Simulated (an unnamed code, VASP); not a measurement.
This is a calculation of ZrO2 for VASP 6.6.1.

File INCAR:

```
  PREC = Accurate
  ENCUT = 520
  EDIFF = 1E-7
  ISMEAR = -1
  SIGMA = 0.05
  LREAL = F
  LASPH = T
  NELM = 100
  ALGO = Normal
  ISIF = 2
  LWAVE = F
  LCHARG = F
  LMAXMIX = 4
  GGA = PS
```

File KPOINTS:

```
regular mesh
0
Gamma
  4 4 4
```

Contents of POSCAR:

```
ZrO2
1.0
    5.2600000000      0.0000000000      0.0000000000
    0.0000000000      5.0680000000      0.0000000000
    0.0000000000      0.0000000000      5.0770000000
Zr O
4 8
Direct
    0.5300000000      0.7330000000      0.2500000000
    0.4700000000      0.2670000000      0.7500000000
    0.0300000000      0.2670000000      0.2500000000
    0.9700000000      0.7330000000      0.7500000000
    0.7290000000      0.4630000000      0.5000000000
    0.2710000000      0.5370000000      0.0000000000
    0.2290000000      0.5370000000      0.5000000000
    0.7710000000      0.4630000000      0.0000000000
    0.8610000000      0.9320000000      0.3940000000
    0.1390000000      0.0680000000      0.8940000000
    0.3610000000      0.0680000000      0.3940000000
    0.6390000000      0.9320000000      0.8940000000
```

File KPOINTS_OPT:

```
path GXSYGZURTZ,YT,UX,SR
15
line-mode
reciprocal
 0.0000000000  0.0000000000  0.0000000000  G
 0.0000000000  0.5000000000  0.0000000000  X

 0.0000000000  0.5000000000  0.0000000000  X
 0.0000000000  0.5000000000  0.5000000000  S

 0.0000000000  0.5000000000  0.5000000000  S
 0.0000000000  0.0000000000  0.5000000000  Y

 0.0000000000  0.0000000000  0.5000000000  Y
 0.0000000000  0.0000000000  0.0000000000  G

 0.0000000000  0.0000000000  0.0000000000  G
 0.5000000000  0.0000000000  0.0000000000  Z

 0.5000000000  0.0000000000  0.0000000000  Z
 0.5000000000  0.5000000000  0.0000000000  U

 0.5000000000  0.5000000000  0.0000000000  U
 0.5000000000  0.5000000000  0.5000000000  R

 0.5000000000  0.5000000000  0.5000000000  R
 0.5000000000  0.0000000000  0.5000000000  T

 0.5000000000  0.0000000000  0.5000000000  T
 0.5000000000  0.0000000000  0.0000000000  Z

 0.0000000000  0.0000000000  0.5000000000  Y
 0.5000000000  0.0000000000  0.5000000000  T

 0.5000000000  0.5000000000  0.0000000000  U
 0.0000000000  0.5000000000  0.0000000000  X

 0.0000000000  0.5000000000  0.5000000000  S
 0.5000000000  0.5000000000  0.5000000000  R
```

Potentials or basis: VASP PAW PBE potentials, release 64 (Zr_sv, O).

Command:

```sh
$ cat potpaw_PBE.64/Zr_sv/POTCAR potpaw_PBE.64/O/POTCAR > POTCAR
$ mpirun -np 1 vasp_std > vasp.out
```

Question: Set up the same calculation for the unnamed code. Potentials there: unnamed-code PAW.

Answer: As run (the cutoff follows the program's own potentials):

The input input.yaml:

```yaml
crystal:
  lattice:
    - [5.26, 0.0, 0.0]
    - [0.0, 5.068, 0.0]
    - [0.0, 0.0, 5.077]
  atoms:
    - { symbol: Zr, position: [0.53, 0.733, 0.25] }
    - { symbol: Zr, position: [0.47, 0.267, 0.75] }
    - { symbol: Zr, position: [0.03, 0.267, 0.25] }
    - { symbol: Zr, position: [0.97, 0.733, 0.75] }
    - { symbol: O, position: [0.729, 0.463, 0.5] }
    - { symbol: O, position: [0.271, 0.537, 0.0] }
    - { symbol: O, position: [0.229, 0.537, 0.5] }
    - { symbol: O, position: [0.771, 0.463, 0.0] }
    - { symbol: O, position: [0.861, 0.932, 0.394] }
    - { symbol: O, position: [0.139, 0.068, 0.894] }
    - { symbol: O, position: [0.361, 0.068, 0.394] }
    - { symbol: O, position: [0.639, 0.932, 0.894] }
hamiltonian:
  xc: pbesol
  pseudopotentials: { kind: paw }
kpoints:
  mp_grid: { grid: [4, 4, 4] }
  band_path:
    path:
      - [[0.0, 0.0, 0.0], [0.0, 0.5, 0.0], [0.0, 0.5, 0.5], [0.0, 0.0, 0.5], [0.0, 0.0, 0.0], [0.5, 0.0, 0.0], [0.5, 0.5, 0.0], [0.5, 0.5, 0.5], [0.5, 0.0, 0.5], [0.5, 0.0, 0.0]]
      - [[0.0, 0.0, 0.5], [0.5, 0.0, 0.5]]
      - [[0.5, 0.5, 0.0], [0.0, 0.5, 0.0]]
      - [[0.0, 0.5, 0.5], [0.5, 0.5, 0.5]]
    npoints: 10
scf:
  occupations: { method: fermi_dirac, width: 0.05 }
  n_extra_bands: 30
output:
  forces: true
  stress: true
  eigenvalues: true
  fatbands: false
```

Potentials or basis: unnamed-code PAW.

The run is started by

```bash
$ dft run input.yaml --threads 4 --pin off --max-ram 11264MiB --backend cpu --events-out ev --progress --plain --runs-dir out
```

Both were run:

|  | VASP | unnamed code | unnamed code less VASP |
| --- | --- | --- | --- |
| gap on the k mesh at the Fermi level (eV) | 3.81 | 3.82 | +0.007 |
| least direct gap on the mesh (eV) | 3.94 | 3.95 | +0.007 |
| gap along the band path (eV) | 3.81 | 3.82 | +0.007 |
| pressure (GPa) | -0.5 | -0.9 | -0.47 |
| largest component of the traceless stress (GPa) | 0.73 | 0.78 | +0.056 |
| rms of the force components (eV/Å) | 0.109 | 0.111 | +0.0020 |

Atom by atom the forces differ by 0.007 eV/Å (rms over components).

Caveats: the PAW data sets were made with another functional, which shifts forces and pressure a little (VASP); the pressure holds a Pulay correction of +0.7 GPa for the finite cutoff (unnamed code); the PAW data sets come from PBE, with cores solved anew for the run's functional, which leaves a small shift of forces and pressure (unnamed code).

Run times:

|  | VASP | unnamed code |
| --- | --- | --- |
| wall time | not given | 34 s |
| run on | 1 core | 4 threads |
| processor | Intel Xeon Platinum 8488C (Sapphire Rapids) | Arm Neoverse V1 |
| launch command | `mpirun -np 1 vasp_std > vasp.out` | `dft run input.yaml --threads 4 --pin off --max-ram 11264MiB --backend cpu --events-out ev --progress --plain --runs-dir out` |

Each time is that of a single run on a shared host, so it is rough. A run may also have computed things that aren't shown. The unnamed code was a development build.
